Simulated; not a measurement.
# How far is PAW off for RbH?

```yaml
crystal:
  lattice:
    - [0.00000, 3.00408, 3.00408]
    - [3.00408, 0.00000, 3.00408]
    - [3.00408, 3.00408, 0.00000]
  atoms:
    - { symbol: Rb, position: [0.50000, 0.50000, 0.50000] }
    - { symbol: H, position: [0.00000, 0.00000, 0.00000] }
```

Atom numbers follow the list: Rb1, H2.

Conventional cell: a = 6.008 Å, b = 6.008 Å, c = 6.008 Å, α = 90.00°, β = 90.00°, γ = 90.00°. Rb (atom 1) is surrounded by 6 H at 3.00 Å. H (atom 2) is surrounded by 6 Rb at 3.00 Å.

Structure from Materials Project entry mp-24721 (possibly hypothetical), not relaxed further.

Methods: DFT, r2SCAN, PAW with the program's default frozen-core files, scalar-relativistic; DFT, r2SCAN, all-electron PAW with datasets made for the crystal, scalar-relativistic; DFT, r2SCAN, all-electron LAPW, scalar-relativistic.

For PAW: a Γ-centred 8×8×8 k mesh, Fermi–Dirac smearing of 0.03 eV, cutoff 500 eV, no spin polarisation; the PAW files were made with PBE, and the program remakes their frozen cores for this functional. The crystal-made all-electron datasets (AE datasets) take a cutoff of 200 eV at this cell. LAPW targets a basis error of 0.25 meV/atom. The runs share mesh, smearing and spin set-up. Plane-wave (PAW) pressures include the program's estimate of the Pulay term.

Stress and pressure are positive in compression.

Levels count from the top of the valence band.

```tsv
quantity	PAW	AE datasets	LAPW
pressure (GPa)	-0.02	-0.02	-0.02
band gap (eV)	3.324	3.323	3.322
highest filled level at W (eV)	-0.406	-0.407	-0.407
lowest empty level at W (eV)	5.349	5.349	5.348
highest filled level at Γ (eV)	-1.814	-1.814	-1.814
lowest empty level at Γ (eV)	7.320	7.319	7.319
```

PAW's pressure differs from the LAPW value by about 0.01 GPa or less. Datasets made for the crystal and LAPW share parts of one code, so their agreement isn't an independent check.

Cost: 3 timed runs behind this (inputs of 2 atoms) took 7.7 to 11 s of wall time each, on one thread (processor not recorded). The program was a development build.
